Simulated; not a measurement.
# ZrO2 (Pca2_1): a series of runs

Aim: see how the results for ZrO2 move with the level of theory and the settings. Levels: revPBE, BLYP, r2SCAN. Tasks: band structure.

Everything below comes from runs of the program. Logs are shortened: lines on timing, memory, paths and dates and some standing lists are left out, and cuts for length are marked.

## 1. The structure

The structure is orthorhombic, space group Pca2_1 (No. 29). The conventional cell has a = 5.260 Å, b = 5.068 Å, c = 5.077 Å, α = 90.00°, β = 90.00°, γ = 90.00°. Zr (site symmetry 1) has 7 O at 2.05 to 2.26 Å as nearest neighbours. O (site symmetry 1) has 4 Zr at 2.11 to 2.26 Å as nearest neighbours. Around O (site symmetry 1) lie 3 Zr at 2.05 to 2.15 Å.

Measurements of this composition are mostly on another form, of space group No. 14.

## 2. Band structure, revPBE

input.yaml reads:

```yaml
crystal:
  lattice:
    - [5.26, 0.0, 0.0]
    - [0.0, 5.068, 0.0]
    - [0.0, 0.0, 5.077]
  atoms:
    - { symbol: Zr, position: [0.53, 0.733, 0.25] }
    - { symbol: Zr, position: [0.47, 0.267, 0.75] }
    - { symbol: Zr, position: [0.03, 0.267, 0.25] }
    - { symbol: Zr, position: [0.97, 0.733, 0.75] }
    - { symbol: O, position: [0.729, 0.463, 0.5] }
    - { symbol: O, position: [0.271, 0.537, 0.0] }
    - { symbol: O, position: [0.229, 0.537, 0.5] }
    - { symbol: O, position: [0.771, 0.463, 0.0] }
    - { symbol: O, position: [0.861, 0.932, 0.394] }
    - { symbol: O, position: [0.139, 0.068, 0.894] }
    - { symbol: O, position: [0.361, 0.068, 0.394] }
    - { symbol: O, position: [0.639, 0.932, 0.894] }
hamiltonian:
  xc: revpbe
  pseudopotentials: { kind: paw }
kpoints:
  mp_grid: { grid: [4, 4, 4] }
  band_path:
    path:
      - [[0.0, 0.0, 0.0], [0.0, 0.5, 0.0], [0.0, 0.5, 0.5], [0.0, 0.0, 0.5], [0.0, 0.0, 0.0], [0.5, 0.0, 0.0], [0.5, 0.5, 0.0], [0.5, 0.5, 0.5], [0.5, 0.0, 0.5], [0.5, 0.0, 0.0]]
      - [[0.0, 0.0, 0.5], [0.5, 0.0, 0.5]]
      - [[0.5, 0.5, 0.0], [0.0, 0.5, 0.0]]
      - [[0.0, 0.5, 0.5], [0.5, 0.5, 0.5]]
    npoints: 10
scf:
  occupations: { method: fermi_dirac, width: 0.05 }
  n_extra_bands: 30
output:
  forces: true
  stress: true
  eigenvalues: true
  fatbands: true
```

Potentials or basis: built-in PAW.

Command:

```
dft run input.yaml --threads 4 --pin off --max-ram 11264MiB --backend cpu --events-out ev --progress --plain --runs-dir out
```

The log of the run:

```text
Warning: RAYON_NUM_THREADS=4 ignored (pool sized by the plan → 4); use --threads N
scf.n_extra_bands = 30 over 48 filled bands (N_el = 96.0): the run solves 78 bands
Engine: dft, aarch64-unknown-linux-gnu
Pseudopotentials: kind: paw
Pseudopotential: Zr, paw, valence charge 12, recommended cutoff 420 eV (normal), Zr.paw
Pseudopotential: O, paw, valence charge 6, recommended cutoff 420 eV (normal), O.paw
Functional definition: revPBE
  parameter kappa = 1.245
  parameter beta = 0.06672455060314922
  exchange = pbe_x(kappa = kappa, mu = beta*pi^2/3)
  correlation = pbe_c(beta = beta)
Crystal: 12 atoms, lattice volume = 135.341 Å³
Basis set: ecut = 420 eV, 2629 PW (Γ), exchange–correlation on 72×72×72 points (8 copies of the dense FFT grid, shifted against one another)
Bands: 78, of which v1, the nominal top of the filled ones, is band 48 counted from 1 (47 counted from 0)
Symmetry: 4 space group operations
Space group: Pca21 (ITA 29), of the structure as read, at distance tolerance 5.1e-5 Å
k-points: 27 of 64 (time reversal used)
Non-local potential: Zr, projectors of the file, l = 0: 3, l = 1: 2, l = 2: 2, l = 3: 2
Non-local potential: O, projectors of the file, l = 0: 2, l = 1: 2, l = 2: 1
PAW form: soft (Blöchl's): semilocal exchange-correlation on the pseudo side does not see the compensation charge
PAW frozen core: Zr, regenerated for the run's functional, and the local potential with it (the file was generated under x = pbe(κ = 0.804, μ = 0.2195149727645171), c = pbe(β = 0.06672455060314922))
PAW frozen core: O, regenerated for the run's functional, and the local potential with it (the file was generated under x = pbe(κ = 0.804, μ = 0.2195149727645171), c = pbe(β = 0.06672455060314922))
PAW one-centre angular grid: Zr, 590 points (default); XC on 64 Gauss nodes
PAW one-centre angular grid: O, 110 points (default); XC on 64 Gauss nodes
Initial density: superposition of atomic densities (neutral atoms: chi_scale 0, normalization atom), corrected by the library's trained network
Initial wavefunctions: pseudopotential atomic-orbital guess
Functional: x = revpbe(κ = 1.245, μ = 0.2195149727645171), c = pbe(β = 0.06672455060314922)
SCF iter   1: F=—  HF=-21324.799226 eV  |F-HF|=—  |Δ(HF+E_count)|=         —  Δρ=4.98e-3  dr2=2.84e-2  ethr=1.77e-3  ⟨swp⟩=5.0  Hψ=8403  notcnv=0  defer=311
preconditioner: auto → Resta (q_TF=auto, 2.577 Å⁻¹)  ε∞=3.2  [insulator: Δε(μ)=3.981 eV  Ē_g=20.173 eV  σ=0.050 eV  W_gap=1.00  n_scr=32 (ndim 8)  ℏωp=29.9 eV  f_vac=0.004  D(μ)=0.00/eV (n_scr^D=0)  ε∞_Penn≈3.2]
SCF iter   2: F=—  HF=-21324.797672 eV  |F-HF|=—  |Δ(HF+E_count)|=   1.55e-3  Δρ=2.53e-3  dr2=8.40e-3  ethr=2.96e-5  ⟨swp⟩=1.0  Hψ=2430  notcnv=0  defer=418
SCF iter   3: F=—  HF=-21324.797545 eV  |F-HF|=—  |Δ(HF+E_count)|=   1.27e-4  Δρ=3.22e-4  dr2=2.28e-4  ethr=8.75e-6  ⟨swp⟩=2.1  Hψ=2096  notcnv=0  defer=418
SCF iter   4: F=—  HF=-21324.797540 eV  |F-HF|=—  |Δ(HF+E_count)|=   4.54e-6  Δρ=7.25e-5  dr2=6.73e-6  ethr=2.37e-7  ⟨swp⟩=2.0  Hψ=2697  notcnv=0  defer=418
SCF iter   5: F=—  HF=-21324.797350 eV  |F-HF|=—  |Δ(HF+E_count)|=   1.91e-4  Δρ=1.66e-5  dr2=2.79e-7  ethr=7.01e-9  ⟨swp⟩=2.0  Hψ=2638  notcnv=0  defer=418
SCF iter   6: F=-21324.797350 eV  HF=-21324.797350 eV  |F-HF|=1.89e-8  |Δ(HF+E_count)|=   4.34e-7  Δρ=3.81e-6  dr2=2.03e-8  ethr=1.04e-10  ⟨swp⟩=10.4  Hψ=10712  notcnv=0
SCF 1 converged in 6 iterations: F = -21324.797350 eV  dr2 = 2.03e-8
NSCF: frozen V_eff on 124 k-points
SCF converged after 6 iterations
Free energy (F): -21324.797350 eV
Harris-Foulkes:  -21324.797350 eV  (|F-HF|=1.89e-8)
Internal energy: -21324.797350 eV  (E = F + TS)
E sigma→0 (E₀):  -21324.797350 eV
Fermi energy:    13.322896 eV
--- Per-component energies (eV) ---
  E_band       = -288.084491
  E_kinetic    = 2756.937823
  E_local      = -4729.907960  (includes V_loc(G=0)·N_el)
  E_nonlocal   = 678.226389
  E_hartree    = 1567.558844
  E_xc         = -1251.575595
  E_vxc        = -1533.347365  (∫ρ·V_xc dr)
  E_paw        = -13102.434685  (= ΣΔE_a)
  E_vpaw       = -595.125391  (= ΣTr[D̂ρ^β])
  E_aug_tail   = 0.019738  (compensation charges beyond the density's cutoff)
  E_ewald      = -7243.274588
  E_core_change = -0.347314  (= ΣΔE_core)
  E_smearing   = -0.000000  (= −TS)
  E_closure    = -0.000000  (closes the sum)
  Σ components = -21324.797350   (vs F -21324.797350, Δ=0.00e0)
--- Forces (eV/Å), atoms counted from 1 ---
  atom   1  Zr    -0.00668089     0.18641630     0.15938758
  atom   2  Zr     0.00668089    -0.18641630     0.15938758
  atom   3  Zr    -0.00668089    -0.18641630     0.15938758
  atom   4  Zr     0.00668089     0.18641630     0.15938758
  atom   5  O      0.07567390    -0.01654721    -0.11704334
  atom   6  O     -0.07567390     0.01654721    -0.11704334
  atom   7  O      0.07567390     0.01654721    -0.11704334
  atom   8  O     -0.07567390    -0.01654721    -0.11704334
  atom   9  O      0.20290111     0.12890851    -0.04235754
  atom  10  O     -0.20290111    -0.12890851    -0.04235754
  atom  11  O      0.20290111    -0.12890851    -0.04235754
  atom  12  O     -0.20290111     0.12890851    -0.04235754
  max |Σ_I F_I| component: 5.32e-5 eV/Å
--- Stress (GPa, compression-positive) ---
       10.015952       0.000000       0.000000
        0.000000       8.651380       0.000000
        0.000000       0.000000       9.705087
  P = ⅓ Tr σ = 9.4575 GPa (94.575 kbar)
--- Band table (eV; the first three rows and the last of 27) ---
  k-point 0: bands = ["-36.2608", "-36.1991", "-36.1978", "-36.1940", "-14.8775", "-14.8683", "-14.8539", "-14.4343", "-14.3589", "-14.3349", "-14.3199", "-14.2997", "-14.2762", "-14.1494", "-14.1332", "-14.1225", "-6.4460", "-5.3579", "-5.2253", "-5.2083", "-4.4267", "-4.4196", "-4.3819", "-4.1905", "6.1833", "6.2968", "6.4008", "6.7375", "6.9238", "6.9769", "8.3922", "8.4024", "8.5058", "8.6210", "8.9194", "9.0277", "9.3632", "9.3674", "9.4894", "9.8446", "10.0169", "10.1680", "10.2750", "10.4615", "10.6029", "11.0912", "11.2514", "11.3907", "15.8114", "15.8625", "16.0557", "16.3508", "16.3877", "16.5912", "16.8453", "17.1260", "17.3100", "17.7195", "17.7714", "17.8639", "18.0485", "18.0834", "18.6823", "19.1533", "19.3501", "20.0460", "20.7035", "20.7115", "20.8440", "23.9023", "24.6425", "24.6794", "24.8468", "25.1719", "25.5237", "26.1484", "26.2237", "26.2439"]
  k-point 1: bands = ["-36.2511", "-36.2038", "-36.1988", "-36.1980", "-14.8040", "-14.7992", "-14.7935", "-14.5145", "-14.3944", "-14.3440", "-14.3348", "-14.3110", "-14.2484", "-14.2076", "-14.1735", "-14.1563", "-6.1795", "-5.3230", "-5.2291", "-5.1776", "-4.5976", "-4.4230", "-4.3929", "-4.3035", "6.3028", "6.4527", "6.7372", "6.8771", "7.0735", "7.5058", "7.9880", "8.0501", "8.3118", "8.6110", "8.6329", "9.1127", "9.1859", "9.2356", "9.4118", "9.7452", "9.8897", "10.1201", "10.3135", "10.5223", "10.6089", "11.0397", "11.1722", "11.2591", "15.5904", "15.8198", "15.9326", "16.1956", "16.6111", "16.7358", "16.8375", "16.8687", "17.6015", "17.9046", "17.9426", "17.9572", "18.1806", "18.4418", "18.9722", "19.2457", "19.4393", "20.1552", "20.4961", "20.5452", "20.6481", "22.8037", "23.8150", "24.5519", "25.2331", "25.4242", "25.5065", "25.9888", "26.5394", "27.1084"]
  k-point 2: bands = ["-36.2275", "-36.2275", "-36.1984", "-36.1984", "-14.6729", "-14.6729", "-14.6630", "-14.6630", "-14.4837", "-14.4837", "-14.3195", "-14.3195", "-14.2229", "-14.2229", "-14.2044", "-14.2044", "-5.5662", "-5.5662", "-5.2598", "-5.2598", "-4.5597", "-4.5597", "-4.4124", "-4.4124", "6.5755", "6.5755", "7.3874", "7.3874", "7.4113", "7.4113", "7.7390", "7.7390", "8.0208", "8.0208", "8.9406", "8.9406", "8.9689", "8.9689", "9.4475", "9.4475", "9.7303", "9.7303", "10.5056", "10.5056", "10.9975", "10.9975", "11.1256", "11.1256", "15.4834", "15.4834", "15.9491", "15.9491", "16.8439", "16.8439", "16.9030", "16.9030", "17.8829", "17.8829", "18.0286", "18.0286", "18.3934", "18.3934", "19.4730", "19.4730", "20.2427", "20.2427", "20.2433", "20.2433", "20.8300", "20.8300", "24.0581", "24.0581", "25.5907", "25.5907", "25.6252", "25.6252", "27.3435", "27.3435"]
  k-point 26: bands = ["-36.2128", "-36.2128", "-36.2128", "-36.2128", "-14.8440", "-14.8440", "-14.8440", "-14.8440", "-14.2355", "-14.2355", "-14.2355", "-14.2355", "-14.1887", "-14.1887", "-14.1887", "-14.1887", "-5.5861", "-5.5861", "-5.5861", "-5.5861", "-4.3218", "-4.3218", "-4.3218", "-4.3218", "7.2913", "7.2913", "7.2913", "7.2913", "7.4969", "7.4969", "7.4969", "7.4969", "8.6751", "8.6751", "8.6751", "8.6751", "9.3370", "9.3370", "9.3370", "9.3370", "9.9303", "9.9303", "9.9303", "9.9303", "10.5552", "10.5552", "10.5552", "10.5552", "15.5126", "15.5126", "15.5126", "15.5126", "16.5107", "16.5107", "16.5107", "16.5107", "17.5045", "17.5045", "17.5045", "17.5045", "19.2247", "19.2247", "19.2247", "19.2247", "20.5837", "20.5837", "20.5837", "20.5837", "22.5808", "22.5808", "22.5808", "22.5808", "25.0324", "25.0324", "25.0324", "25.0324", "28.9110", "28.9110"]
```

Run time: 43 s. Hardware: 4 threads of Arm Neoverse V2, shared host; peak memory 0.94 GiB.

Results:

| Item | Value |
| --- | --- |
| Free energy | -21324.7974 eV |
| Pressure | 9.5 GPa |
| Largest force | 0.245 eV/Å |
| Band gap on the k mesh | 3.91 eV, indirect (least direct gap 4.04 eV) |
| Band gap along the path | 3.91 eV, indirect (least direct gap 4.03 eV) |

Forces on the atoms (eV/Å):
```
Zr  -0.007  0.186  0.159
Zr   0.007 -0.186  0.159
Zr  -0.007 -0.186  0.159
Zr   0.007  0.186  0.159
O    0.076 -0.017 -0.117
O   -0.076  0.017 -0.117
O    0.076  0.017 -0.117
O   -0.076 -0.017 -0.117
O    0.203  0.129 -0.042
O   -0.203 -0.129 -0.042
O    0.203 -0.129 -0.042
O   -0.203  0.129 -0.042
```

Stress tensor (GPa, compression positive):
```
10.02  0.00  0.00
 0.00  8.65  0.00
 0.00  0.00  9.71
```

Levels at the corners of the path, in eV from the valence-band top:
| point | band 46 | band 47 | band 48 | band 49 | band 50 | band 51 |
| --- | --- | --- | --- | --- | --- | --- |
| Γ | -0.30 | -0.14 | 0.00 | 4.42 | 4.47 | 4.67 |
| X | -0.42 | -0.18 | -0.13 | 3.91 | 4.35 | 4.47 |
| S | -0.95 | -0.38 | -0.38 | 4.01 | 4.01 | 4.30 |
| Y | -0.39 | -0.27 | -0.27 | 4.09 | 4.09 | 4.56 |
| Γ | -0.30 | -0.14 | 0.00 | 4.42 | 4.47 | 4.67 |
| Z | -0.68 | -0.44 | -0.44 | 4.59 | 4.59 | 4.96 |
| U | -0.75 | -0.50 | -0.50 | 4.26 | 4.26 | 4.50 |
| R | -0.84 | -0.84 | -0.84 | 4.12 | 4.12 | 4.12 |
| T | -0.72 | -0.72 | -0.72 | 4.54 | 4.54 | 4.54 |
| Z | -0.68 | -0.44 | -0.44 | 4.59 | 4.59 | 4.96 |
| Y | -0.39 | -0.27 | -0.27 | 4.09 | 4.09 | 4.56 |
| T | -0.72 | -0.72 | -0.72 | 4.54 | 4.54 | 4.54 |
| U | -0.75 | -0.50 | -0.50 | 4.26 | 4.26 | 4.50 |
| X | -0.42 | -0.18 | -0.13 | 3.91 | 4.35 | 4.47 |
| S | -0.95 | -0.38 | -0.38 | 4.01 | 4.01 | 4.30 |
| R | -0.84 | -0.84 | -0.84 | 4.12 | 4.12 | 4.12 |

Caveat: the pressure holds a Pulay correction of +0.6 GPa for the finite cutoff; the PAW data sets come from PBE, with cores solved anew for the run's functional, which leaves a small shift of forces and pressure. Expect the measured gap to be larger: semilocal functionals such as revPBE lack the derivative discontinuity.

## 3. Band structure, BLYP

Edit input.yaml of step 2 so:

```diff
@@ -19,3 +19,3 @@
 hamiltonian:
-  xc: revpbe
+  xc: blyp
   pseudopotentials: { kind: paw }
@@ -37,2 +37,2 @@
   eigenvalues: true
-  fatbands: true
+  fatbands: false
```

Potentials or basis: built-in PAW.

Command:

```
dft run input.yaml --threads 4 --pin off --max-ram 11264MiB --backend cpu --events-out ev --progress --plain --runs-dir out
```

Wall time 28 s (4 threads of Arm Neoverse V2, shared host); peak memory 0.94 GiB.

The run converged. Its results:

| Item | Value |
| --- | --- |
| Free energy | -21363.2435 eV |
| Pressure | 12.9 GPa |
| Largest force | 0.263 eV/Å |
| Band gap on the k mesh | 3.92 eV, indirect (least direct gap 4.05 eV) |
| Band gap along the path | 3.92 eV, indirect (least direct gap 4.04 eV) |

Forces on the atoms (eV/Å):
```
Zr  -0.041  0.218  0.142
Zr   0.041 -0.218  0.142
Zr  -0.041 -0.218  0.142
Zr   0.041  0.218  0.142
O    0.103 -0.058 -0.105
O   -0.103  0.058 -0.105
O    0.103  0.058 -0.105
O   -0.103 -0.058 -0.105
O    0.199  0.149 -0.036
O   -0.199 -0.149 -0.036
O    0.199 -0.149 -0.036
O   -0.199  0.149 -0.036
```

Stress tensor (GPa, compression positive):
```
13.44  0.00  0.00
 0.00 12.17  0.00
 0.00  0.00 13.22
```

Levels at the corners of the path, in eV from the valence-band top:
| point | band 46 | band 47 | band 48 | band 49 | band 50 | band 51 |
| --- | --- | --- | --- | --- | --- | --- |
| Γ | -0.30 | -0.14 | 0.00 | 4.42 | 4.48 | 4.66 |
| X | -0.43 | -0.18 | -0.13 | 3.92 | 4.35 | 4.47 |
| S | -0.95 | -0.38 | -0.38 | 4.02 | 4.02 | 4.32 |
| Y | -0.39 | -0.26 | -0.26 | 4.10 | 4.10 | 4.56 |
| Γ | -0.30 | -0.14 | 0.00 | 4.42 | 4.48 | 4.66 |
| Z | -0.67 | -0.44 | -0.44 | 4.59 | 4.59 | 4.95 |
| U | -0.75 | -0.49 | -0.49 | 4.27 | 4.27 | 4.50 |
| R | -0.83 | -0.83 | -0.83 | 4.13 | 4.13 | 4.13 |
| T | -0.71 | -0.71 | -0.71 | 4.55 | 4.55 | 4.55 |
| Z | -0.67 | -0.44 | -0.44 | 4.59 | 4.59 | 4.95 |
| Y | -0.39 | -0.26 | -0.26 | 4.10 | 4.10 | 4.56 |
| T | -0.71 | -0.71 | -0.71 | 4.55 | 4.55 | 4.55 |
| U | -0.75 | -0.49 | -0.49 | 4.27 | 4.27 | 4.50 |
| X | -0.43 | -0.18 | -0.13 | 3.92 | 4.35 | 4.47 |
| S | -0.95 | -0.38 | -0.38 | 4.02 | 4.02 | 4.32 |
| R | -0.83 | -0.83 | -0.83 | 4.13 | 4.13 | 4.13 |

Caveat: the pressure holds a Pulay correction of +0.8 GPa for the finite cutoff; the PAW data sets come from PBE, with cores solved anew for the run's functional, which leaves a small shift of forces and pressure. As with any semilocal functional, this BLYP gap is likely too small.

## 4. Band structure, r2SCAN

Edit input.yaml of step 3 so:

```diff
@@ -19,3 +19,3 @@
 hamiltonian:
-  xc: blyp
+  xc: r2scan
   pseudopotentials: { kind: paw }
```

Command:

```
dft run input.yaml --threads 4 --pin off --max-ram 11264MiB --backend cpu --events-out ev --progress --plain --runs-dir out
```

It took 47 s on 4 threads of Arm Neoverse V2, shared host; peak memory 1.3 GiB.

It converged, with:

- Free energy: -21352.6847 eV
- Pressure: 2.5 GPa
- Largest force: 0.230 eV/Å
- Band gap on the k mesh: 4.40 eV, indirect (least direct gap 4.52 eV)
- Band gap along the path: 4.40 eV, indirect (least direct gap 4.52 eV)

Forces in eV/Å, atoms in the order of the input:
```
Zr  -0.001  0.194  0.119
Zr   0.001 -0.194  0.119
Zr  -0.001 -0.194  0.119
Zr   0.001  0.194  0.119
O    0.070  0.024 -0.090
O   -0.070 -0.024 -0.090
O    0.070 -0.024 -0.090
O   -0.070  0.024 -0.090
O    0.188  0.129 -0.029
O   -0.188 -0.129 -0.029
O    0.188 -0.129 -0.029
O   -0.188  0.129 -0.029
```

Stress tensor (GPa, compression positive):
```
3.00 0.00 0.00
0.00 1.70 0.00
0.00 0.00 2.89
```

Levels at the corners of the path, in eV from the valence-band top:
```
point  band 46  band 47  band 48  band 49  band 50  band 51
    Γ    -0.31    -0.14     0.00     4.92     4.95     5.14
    X    -0.43    -0.19    -0.12     4.40     4.84     4.96
    S    -0.97    -0.39    -0.39     4.48     4.48     4.78
    Y    -0.40    -0.26    -0.26     4.56     4.56     5.06
    Γ    -0.31    -0.14     0.00     4.92     4.95     5.14
    Z    -0.68    -0.46    -0.46     5.08     5.08     5.44
    U    -0.77    -0.50    -0.50     4.72     4.72     4.97
    R    -0.85    -0.85    -0.85     4.59     4.59     4.59
    T    -0.73    -0.73    -0.73     5.02     5.02     5.02
    Z    -0.68    -0.46    -0.46     5.08     5.08     5.44
    Y    -0.40    -0.26    -0.26     4.56     4.56     5.06
    T    -0.73    -0.73    -0.73     5.02     5.02     5.02
    U    -0.77    -0.50    -0.50     4.72     4.72     4.97
    X    -0.43    -0.19    -0.12     4.40     4.84     4.96
    S    -0.97    -0.39    -0.39     4.48     4.48     4.78
    R    -0.85    -0.85    -0.85     4.59     4.59     4.59
```

Caveat: the PAW data sets come from PBE, with cores solved anew for the run's functional, which leaves a small shift of forces and pressure.

## 5. Overview

| level | cutoff (eV) | gap on the mesh (eV) | pressure (GPa) | largest force (eV/Å) |
| --- | --- | --- | --- | --- |
| revPBE | 420 | 3.91 | 9.5 | 0.25 |
| BLYP | 420 | 3.92 | 12.9 | 0.26 |
| r2SCAN | 500 | 4.40 | 2.5 | 0.23 |

Alike in all rows: task band structure; potentials or basis built-in PAW; no spin polarisation; cell as given; k mesh 4 × 4 × 4; smearing fermi-dirac 0.05 eV.

On the cell as given the gap runs from 3.91 eV (revPBE) to 4.40 eV (r2SCAN). The pressure there spans 2.5 GPa (r2SCAN) to 12.9 GPa (BLYP); a positive pressure means that this level wants a larger cell, a negative one a smaller.

Caveats: the PAW data sets come from PBE, with cores solved anew for the run's functional, which leaves a small shift of forces and pressure.

Total energies depend on the potentials used, so only differences within one code and one set of settings carry meaning.
